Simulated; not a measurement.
# ZrGeSe as a strained film

Level of theory: DFT PBEsol, scalar-relativistic, plane waves, PAW. Settings: 420 eV cutoff, 10×10×4 k-mesh, Gaussian smearing of 0.10 eV, no spin polarisation.

Reference structure (relaxed):

```xyz
6
Lattice="3.6806 0.0000 0.0000 0.0000 3.6806 0.0000 0.0000 0.0000 8.2683" Properties=species:S:1:pos:R:3 pbc="T T T"
Zr    0.0000    1.8403    2.1754
Zr    1.8403    0.0000    6.0929
Ge    0.0000    0.0000    0.0000
Ge    1.8403    1.8403    0.0000
Se    0.0000    1.8403    5.1259
Se    1.8403    0.0000    3.1424
```

The a-b plane is strained alike in both directions, as on a substrate, while c and the atoms relax within the symmetry that the strain leaves. Stress is positive in compression; energies are free energies at the smearing used, per atom. In a metal the modulus and the response of c depend on the k mesh and the smearing, and in simple metals such as Al they can be off by tens of per cent.

| strain (%) | c (Å) | σ in plane (GPa) | ΔE (meV/atom) |
| --- | --- | --- | --- |
| -4.5 | 8.7768 | 10.17 | 54.33 |
| -3.0 | 8.5365 | 6.97 | 23.99 |
| -1.5 | 8.3869 | 3.39 | 5.91 |
| +0.0 | 8.2683 | 0.00 | 0.00 |
| +1.5 | 8.1801 | -3.31 | 5.88 |
| +3.0 | 8.1066 | -6.32 | 22.95 |
| +4.5 | 8.0412 | -8.95 | 50.12 |

Q: Get the biaxial modulus twice, from the stresses and from the energies of the innermost pair.

A: From stress: M = −Δσ/Δε = (3.39 − (-3.31)) / 0.030 = 223 GPa. Two in-plane directions each store σε/2, so the energy density is Mε²: M = (mean ΔE)/(V ε²) = 5.90 meV / (18.668 Å³ × 0.015²) × 0.16022 GPa Å³/meV = 225 GPa. The two agree.

Q: How well does Mε², with M from the stresses, predict the outermost points?

A: 52.7 meV predicted against 54.3 computed at -4.5 %; 52.7 meV predicted against 50.1 computed at +4.5 %. The departures hold terms beyond second order and the noise of the energies.

Q: How does c respond, and up to what thickness can a film with 1 % or 2 % misfit stay coherent on a thick substrate?

A: c answers with ε_c = −0.83 ε. In an isotropic solid that ratio is 2ν/(1 − ν), so ν = r/(2 + r) = 0.29. A film of thickness h stores Mε²h per area, 22.3 mJ/m² per nm at 1 %. The Matthews–Blakeslee balance for pure edge misfit dislocations, h = b/(8πf(1 + ν)) × (ln(h/b) + 1), with b taken as the in-plane vector a = 3.68 Å, solved by iteration, gives 3.8 nm at f = 1 % and 1.3 nm at 2 %. This is an isotropic estimate in which the moduli cancel; the real Burgers vector, glide system, anisotropy and slow kinetics can shift it by a factor of a few, mostly upward.

Wall-clock times with 6 atoms in the input, where recorded: PBEsol single point, 23 s; PBEsol cell relaxation (6 runs), 2.1 to 2.9 min each. They ran on one thread of Arm Neoverse V1. Launch command: `dft run input.yaml --threads 1 --pin off --max-ram 2560MiB --backend cpu --events-out ev --progress --plain --runs-dir out`. Each time covers all that its run computed. The hosts were shared with other jobs. The program was a development build.
